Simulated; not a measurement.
# FeSi2 (Linzhiite) (P4/mmm): relaxation of cell and atoms with RPBE+D3(BJ)

Aim: the relaxation of cell and atoms of FeSi2 (Linzhiite) with RPBE+D3(BJ).

Program: an electronic-structure code. These are calculated values, not measurements. Logs are shortened: lines on timing, memory, paths and dates and some standing lists are left out, and cuts for length are marked.

**1. The crystal as given**

It takes space group P4/mmm (No. 123, tetragonal). Conventional cell: a = 2.684 Å, b = 2.684 Å, c = 5.128 Å, α = 90.00°, β = 90.00°, γ = 90.00°. Fe (site symmetry 4/mmm) has 8 Si at 2.35 Å and 4 Fe at 2.68 Å as nearest neighbours. Si (site symmetry 4mm) is surrounded by 4 Fe at 2.35 Å and 5 Si at 2.36 to 2.68 Å.

**2. Relaxation of cell and atoms, RPBE+D3(BJ), collinear spin, ferromagnetic start**

File input.yaml:

```yaml
crystal:
  lattice:
    - [2.684, 0.0, 0.0]
    - [0.0, 2.684, 0.0]
    - [0.0, 0.0, 5.128]
  atoms:
    - { symbol: Fe, position: [0.0, 0.0, 0.0], spin: 3.0 }
    - { symbol: Si, position: [0.5, 0.5, 0.73] }
    - { symbol: Si, position: [0.5, 0.5, 0.27] }
hamiltonian:
  xc: rpbe
  pseudopotentials: { kind: paw }
  dispersion: d3bj
magnetization:
  spin_polarized: true
kpoints:
  mp_grid: { grid: [10, 10, 5] }
scf:
  occupations: { method: fermi_dirac, width: 0.05 }
output:
  forces: true
  stress: true
  eigenvalues: true
relax:
  f_tol: 0.01
  max_steps: 40
  cell: { stress_tol: 0.05 }
```

Potentials or basis: built-in PAW.

The run is started by

```bash
$ dft run input.yaml --threads 2 --pin off --max-ram 5632MiB --backend cpu --events-out ev --progress --plain --runs-dir out
```

The program printed:

```text
Warning: RAYON_NUM_THREADS=2 ignored (pool sized by the plan → 2); use --threads N
Engine: dft, x86_64-unknown-linux-gnu
Pseudopotentials: kind: paw
Pseudopotential: Fe, paw, valence charge 16, recommended cutoff 420 eV (normal), Fe.paw
Pseudopotential: Si, paw, valence charge 4, recommended cutoff 420 eV (normal), Si.paw
Functional definition: RPBE
  parameter kappa = 0.804
  parameter beta = 0.06672455060314922
  exchange = rpbe_x(kappa = kappa, mu = beta*pi^2/3)
  correlation = pbe_c(beta = beta)
Crystal: 3 atoms, lattice volume = 36.941 Å³
Basis set: ecut = 420 eV, 741 PW (Γ), exchange–correlation on 36×36×72 points (8 copies of the dense FFT grid, shifted against one another)
Bands: 18, of which v1, the nominal top of the filled ones, is band 12 counted from 1 (11 counted from 0)
Symmetry: 16 space group operations
Space group: P4/mmm (ITA 123), of the structure as read, at distance tolerance 3.3e-5 Å
Magnetic group: BNS 123.339 (UNI 999), of the structure as read, at distance tolerance 3.3e-5 Å
k-points: 63 of 500
Non-local potential: Fe, projectors of the file, l = 0: 3, l = 1: 2, l = 2: 3, l = 3: 1
Non-local potential: Si, projectors of the file, l = 0: 2, l = 1: 2, l = 2: 2
PAW form: soft (Blöchl's): semilocal exchange-correlation on the pseudo side does not see the compensation charge
PAW frozen core: Fe, regenerated for the run's functional, and the local potential with it (the file was generated under x = pbe(κ = 0.804, μ = 0.2195149727645171), c = pbe(β = 0.06672455060314922))
PAW frozen core: Si, regenerated for the run's functional, and the local potential with it (the file was generated under x = pbe(κ = 0.804, μ = 0.2195149727645171), c = pbe(β = 0.06672455060314922))
PAW one-centre angular grid: Fe, 590 points (default); XC on 64 Gauss nodes
PAW one-centre angular grid: Si, 110 points (default); XC on 64 Gauss nodes
Initial density: superposition of atomic densities (chi_scale 0.1, normalization cell)
Starting moments: Σ|m| = 3 μB on 1 of 3 sites
Initial wavefunctions: pseudopotential atomic-orbital guess
Functional: x = rpbe, c = pbe(β = 0.06672455060314922)
SCF iter   1: F=—  HF=-5767.827927 eV  |F-HF|=—  |Δ(HF+E_count)|=         —  Δρ=7.59e-2 (↑7.59e-2 ↓3.52e-2)  dr2=1.78e0  dr2_m=6.64e-1  M=1.708 μB ∫|m|=2.382 μB  β_m=0.30  ethr=3.10e-3  ⟨swp⟩=5.9  Hψ=11435  notcnv=0
Mixer restart at iter 1: flushing history
preconditioner: auto → none  [metal: Δε(μ)=0.012 eV  Ē_g=9.376 eV  σ=0.050 eV  W_gap=0.06  n_scr=8 (ndim 8)  ℏωp=24.4 eV  f_vac=0.000  D(μ)=1.84/eV (n_scr^D=16)  sad-step TF]
SCF iter   2: F=—  HF=-5767.655852 eV  |F-HF|=—  |Δ(HF+E_count)|=   1.72e-1  Δρ=4.61e-2 (↑4.05e-2 ↓4.61e-2)  dr2=1.14e0  dr2_m=5.22e-1  M=1.540 μB ∫|m|=2.244 μB  β_m=0.49  ethr=3.10e-3  ⟨swp⟩=2.5  Hψ=4452  notcnv=0  defer=117
SCF iter   3: F=—  HF=-5769.043742 eV  |F-HF|=—  |Δ(HF+E_count)|=    1.39e0  Δρ=4.36e-2 (↑4.36e-2 ↓2.43e-2)  dr2=3.71e-1  dr2_m=3.57e-1  M=1.410 μB ∫|m|=2.046 μB  β_m=0.55  ethr=3.10e-3  ⟨swp⟩=3.0  Hψ=4231  notcnv=0  defer=121
SCF iter   4: F=—  HF=-5769.628069 eV  |F-HF|=—  |Δ(HF+E_count)|=   5.84e-1  Δρ=2.89e-2 (↑2.89e-2 ↓2.73e-2)  dr2=1.27e-1  dr2_m=2.59e-1  M=1.156 μB ∫|m|=1.675 μB  β_m=0.38  ethr=1.55e-3  ⟨swp⟩=2.5  Hψ=4146  notcnv=0  defer=124
SCF iter   5: F=—  HF=-5770.470558 eV  |F-HF|=—  |Δ(HF+E_count)|=         —  Δρ=8.45e-2 (↑8.45e-2 ↓7.35e-2)  dr2=6.75e-2  dr2_m=2.07e0  M=0.161 μB ∫|m|=0.456 μB  β_m=1.00  ethr=5.31e-4  ⟨swp⟩=2.9  Hψ=4115  notcnv=0  defer=124
Mixer restart at iter 5: flushing history
SCF iter   6: F=—  HF=-5770.327159 eV  |F-HF|=—  |Δ(HF+E_count)|=   1.43e-1  Δρ=3.21e-2 (↑1.73e-2 ↓3.21e-2)  dr2=9.15e-1  dr2_m=1.95e-2  M=0.165 μB ∫|m|=0.294 μB  β_m=0.69  ethr=2.08e-4  ⟨swp⟩=3.0  Hψ=5886  notcnv=0  defer=134
SCF iter   7: F=—  HF=-5771.028208 eV  |F-HF|=—  |Δ(HF+E_count)|=   7.01e-1  Δρ=8.21e-2 (↑8.21e-2 ↓6.02e-2)  dr2=7.58e0  dr2_m=4.48e-2  M=0.083 μB ∫|m|=0.164 μB  β_m=0.39  ethr=2.08e-4  ⟨swp⟩=4.4  Hψ=6950  notcnv=0  defer=135  recentre
SCF iter   8: F=—  HF=-5770.221287 eV  |F-HF|=—  |Δ(HF+E_count)|=   8.07e-1  Δρ=9.12e-3 (↑3.07e-3 ↓9.12e-3)  dr2=1.42e-2  dr2_m=1.25e-2  M=0.148 μB ∫|m|=0.244 μB  β_m=0.72  ethr=2.08e-4  ⟨swp⟩=4.6  Hψ=7042  notcnv=0  defer=120
SCF iter   9: F=—  HF=-5770.220936 eV  |F-HF|=—  |Δ(HF+E_count)|=   3.51e-4  Δρ=1.74e-3 (↑6.19e-4 ↓1.74e-3)  dr2=2.38e-3  dr2_m=2.41e-4  M=0.128 μB ∫|m|=0.178 μB  β_m=0.63  ethr=5.91e-5  ⟨swp⟩=1.6  Hψ=3745  notcnv=0  defer=127
SCF iter  10: F=—  HF=-5770.220432 eV  |F-HF|=—  |Δ(HF+E_count)|=   5.03e-4  Δρ=6.27e-4 (↑4.27e-4 ↓6.27e-4)  dr2=6.19e-5  dr2_m=8.33e-5  M=0.122 μB ∫|m|=0.166 μB  β_m=0.67  ethr=9.92e-6  ⟨swp⟩=2.0  Hψ=2988  notcnv=0  defer=127
SCF iter  11: F=—  HF=-5770.220432 eV  |F-HF|=—  |Δ(HF+E_count)|=   6.77e-8  Δρ=4.80e-4 (↑4.80e-4 ↓2.93e-4)  dr2=8.79e-5  dr2_m=2.74e-5  M=0.118 μB ∫|m|=0.159 μB  β_m=0.73  ethr=2.58e-7  ⟨swp⟩=2.0  Hψ=3797  notcnv=0  defer=129
[... 118 lines left out ...]
SCF iter   7: F=—  HF=-5770.502764 eV  |F-HF|=—  |Δ(HF+E_count)|=   1.73e-7  Δρ=1.15e-6 (↑6.15e-7 ↓1.15e-6)  dr2=1.15e-9  dr2_m=2.49e-11  M=0.000 μB ∫|m|=0.000 μB  β_m=0.87  ethr=1.14e-10  ⟨swp⟩=2.5  Hψ=3840  notcnv=0
SCF iter   8: F=—  HF=-5770.502764 eV  |F-HF|=—  |Δ(HF+E_count)|=   5.27e-9  Δρ=3.73e-7 (↑3.73e-7 ↓2.81e-7)  dr2=8.08e-12  dr2_m=3.00e-11  M=0.000 μB ∫|m|=0.000 μB  β_m=0.93  ethr=4.78e-12  ⟨swp⟩=2.5  Hψ=3898  notcnv=0
SCF iter   9: F=—  HF=-5770.502764 eV  |F-HF|=—  |Δ(HF+E_count)|=  9.09e-12  Δρ=3.78e-7 (↑3.78e-7 ↓2.32e-7)  dr2=9.81e-12  dr2_m=2.81e-11  M=0.000 μB ∫|m|=0.000 μB  β_m=0.97  ethr=1.00e-12  ⟨swp⟩=1.0  Hψ=2268  notcnv=0
SCF iter  10: F=—  HF=-5770.502764 eV  |F-HF|=—  |Δ(HF+E_count)|=  2.55e-11  Δρ=2.27e-7 (↑5.32e-8 ↓2.27e-7)  dr2=3.12e-11  dr2_m=2.83e-12  M=0.000 μB ∫|m|=0.000 μB  β_m=0.98  ethr=1.00e-12  ⟨swp⟩=1.6  Hψ=2567  notcnv=0
SCF iter  11: F=—  HF=-5770.502764 eV  |F-HF|=—  |Δ(HF+E_count)|=  1.00e-11  Δρ=6.52e-8 (↑6.37e-8 ↓6.52e-8)  dr2=6.97e-12  dr2_m=6.65e-15  M=0.000 μB ∫|m|=0.000 μB  β_m=0.90  ethr=1.00e-12  ⟨swp⟩=2.3  Hψ=3524  notcnv=0
SCF iter  12: F=-5770.502764 eV  HF=-5770.502764 eV  |F-HF|=9.09e-13  |Δ(HF+E_count)|=  8.19e-12  Δρ=2.70e-8 (↑2.70e-8 ↓2.48e-8)  dr2=8.41e-13  dr2_m=1.93e-15  M=-0.000 μB ∫|m|=0.000 μB  ethr=1.00e-12  ⟨swp⟩=4.2  Hψ=8941  notcnv=0
the starting moments were not kept: the SCF closed with an absolute magnetisation of 1.4e-7 μB, where they sum to 3 μB in size (1 site). That is at most 0.1 of that sum. Measured as dr2_m measures the in/out step, that magnetisation stands 2.3e-14 eV from none, at or under the dr2_threshold of 3.0e-11 eV: it is no larger than a step whose dr2_m would equal this threshold.
SCF 7 converged in 12 iterations: F = -5770.502764 eV  dr2 = 8.41e-13
relax step   7: F+E_penalty+E_count = -5770.50276358 eV  Δ(F+E_penalty+E_count) = +1.123e-3 eV  max|allowed force component| = 1.715e-4 eV/Å  Δτ_max = 0.0000 Å  P = -0.004 GPa  Ω = 33.136 Å³  stress off target by 8.49e-3 GPa  SCF on the basis re-selected at this cell (its energy is not comparable with the rows above)  (12 SCF iters)
basis re-selected at this cell: Δ(F+E_penalty+E_count) = +1.123e-3 eV, ΔP = -0.004 GPa vs the last step (what re-selecting the basis moved, of the pressure what is left beyond the Pulay correction that the steps carried, after the strain that the cell walked since its last selection, with what the two solves' SCF thresholds leave and, on support functions, any second-order correction that the steps lacked; it is no measure of the basis error at this ecutwfc). This SCF's stress stands 8.49e-3 GPa from its target on what of the cell is left free (relax.cell.stress_tol is 5.00e-2 GPa) and its largest allowed force component is 1.71e-4 eV/Å (relax.f_tol is 1.00e-2 eV/Å): within both
SCF converged after 12 iterations
Magnetization: -0.0000 μB (12.0000 up, 12.0000 down)
Absolute magnetization: 0.0000 μB (∫|ρ↑−ρ↓|, with the PAW one-centre terms)
Spin contamination: 0.0000 ħ² per cell (⟨S²⟩ above its minimum at these occupations)
Per-site moments (μB) at R_I (Å): [(-1.1051498363053679e-7, 0.9424307564303412), (4.224443728779323e-9, 0.9243776332855338), (4.224443710547156e-9, 0.9243776332855338)]
Free energy (F): -5770.502764 eV
Harris-Foulkes:  -5770.502764 eV  (|F-HF|=9.09e-13)
Internal energy: -5770.491260 eV  (E = F + TS)
E sigma→0 (E₀):  -5770.497012 eV
Entropy (-TS):   -0.011504 eV (-3.835 meV/atom)
Fermi energy:    16.435984 eV
--- Per-component energies (eV) ---
  E_band       = -180.821886
  E_kinetic    = 457.185496
  E_local      = -3426.105612  (includes V_loc(G=0)·N_el)
  E_nonlocal   = 261.220548
  E_hartree    = 1542.321828
  E_xc         = -237.721299
  E_vxc        = -257.613560  (∫ρ·V_xc dr)
  E_paw        = -2400.832165  (= ΣΔE_a)
  E_vpaw       = -300.153255  (= ΣTr[D̂ρ^β])
  E_aug_tail   = 0.000910  (compensation charges beyond the density's cutoff)
  E_ewald      = -1959.541949
  E_disp       = -6.922931  (pairwise vdW)
  E_core_change = -0.096085  (= ΣΔE_core)
  E_smearing   = -0.011504  (= −TS)
  E_closure    = 0.000000  (closes the sum)
  Σ components = -5770.502764   (vs F -5770.502764, Δ=0.00e0)
--- Forces (eV/Å), atoms counted from 1 ---
  atom   1  Fe     0.00000000     0.00000000     0.00000000
  atom   2  Si     0.00000000     0.00000000    -0.00017149
  atom   3  Si     0.00000000     0.00000000     0.00017149
  max |Σ_I F_I| component: 2.96e-31 eV/Å
--- Stress (GPa, compression-positive) ---
       -0.002450       0.000000       0.000000
        0.000000      -0.002450       0.000000
        0.000000       0.000000      -0.008486
  P = ⅓ Tr σ = -0.0045 GPa (-0.045 kbar)
--- Band table (eV; the first three rows and the last of 126) ---
  k-point 0 ↑: bands = ["-70.8749", "-36.8752", "-36.8752", "-36.8547", "1.5311", "6.6299", "7.6778", "12.4343", "14.3631", "14.8217", "14.8217", "15.8830", "21.8065", "21.8065", "23.0478", "23.6368", "24.6072", "24.6650"]
  k-point 1 ↑: bands = ["-70.8749", "-36.8752", "-36.8752", "-36.8547", "1.7698", "5.1713", "9.3466", "12.4417", "14.2290", "14.8066", "14.8066", "15.8831", "21.2191", "22.0848", "22.0848", "23.1661", "25.1543", "25.8644"]
  k-point 2 ↑: bands = ["-70.8749", "-36.8752", "-36.8752", "-36.8547", "2.4779", "3.6302", "11.2588", "12.4538", "13.7263", "14.7825", "14.7825", "15.8834", "19.4612", "22.7293", "22.8478", "22.8478", "24.2989", "24.2989"]
  k-point 62 ↓: bands = ["-70.8318", "-37.0610", "-37.0610", "-36.8068", "8.5934", "10.5835", "10.5835", "12.1830", "12.9494", "12.9494", "14.2450", "16.7235", "16.7235", "16.8909", "17.2914", "19.9628", "20.8301", "21.2919"]
--- Relaxed structure (6 steps of the walk, 6 accepted, 1 SCFs on fresh bases) ---
  F+E_penalty+E_count = -5770.50276358 eV   max|allowed force component| = 1.715e-4 eV/Å   (the final SCF, on the basis selected at the relaxed cell)
  cell:  # Å, volume = 33.1359 Å³
    - [2.5732451201340814, -4.656288760818371e-34, 0.0]
    - [1.5520962536061236e-34, 2.5732451201340814, 0.0]
    - [0.0, 0.0, 5.004225315234316]
  atoms:
    - { symbol: Fe, position: [2.578729783025942e-35, -8.595765943419806e-36, 0.0] }
    - { symbol: Si, position: [0.5, 0.5, 0.7239023358730071] }
    - { symbol: Si, position: [0.5, 0.5, 0.276097664126993] }
```

It took 71 s on 2 threads of Intel Xeon at 2.50GHz (Skylake/Cascade Lake), shared host; peak memory 0.41 GiB.

What came out:

```yaml
Free_energy: -5770.5028 eV
Relaxed_volume: 11.05 Å³/atom
Relaxed_cell: a = 2.573 Å, b = 2.573 Å, c = 5.004 Å, α = 90.00°, β = 90.00°, γ = 90.00°
Space_group_after_relaxing_to_0.05_Å: P4/mmm (No. 123)
Energy_gained_by_relaxing: 94.1 meV/atom
Ionic_steps: 7
Pressure_after_relaxing: 0.0 GPa
Band_gap_on_the_k_mesh: none (metal or under the smearing width)
Net_moment: 0.00 μB per cell
Absolute_moment: 0.00 μB per cell
```

The path:
```tsv
step	energy change (eV)	largest force (eV/Å)	volume (Å³)
1	0.0000	0.4063	36.94
2	-0.2531	0.3749	34.20
3	-0.2811	0.1699	32.87
4	-0.2834	0.0196	33.15
5	-0.2835	0.0052	33.14
6	-0.2835	0.0000	33.14
7	-0.2823	0.0002	33.14
```

Final structure:
```xyz
3
Lattice="2.5732 0.0000 0.0000 0.0000 2.5732 0.0000 0.0000 0.0000 5.0042" Properties=species:S:1:pos:R:3 pbc="T T T"
Fe    0.0000    0.0000    0.0000
Si    1.2866    1.2866    3.6226
Si    1.2866    1.2866    1.3817
```

Caveat: the starting moments collapsed, and a magnetic state may lie lower; the plane-wave basis is chosen anew once the cell has moved, so the energies of steps on either side of that aren't comparable; the volume moved by -10 % from the deposited cell, more than functionals usually miss; pairwise dispersion overbinds metals, which lowers pressure and volume; the PAW data sets come from PBE, with cores solved anew for the run's functional, which leaves a small shift of forces and pressure; the starting moments weren't kept.
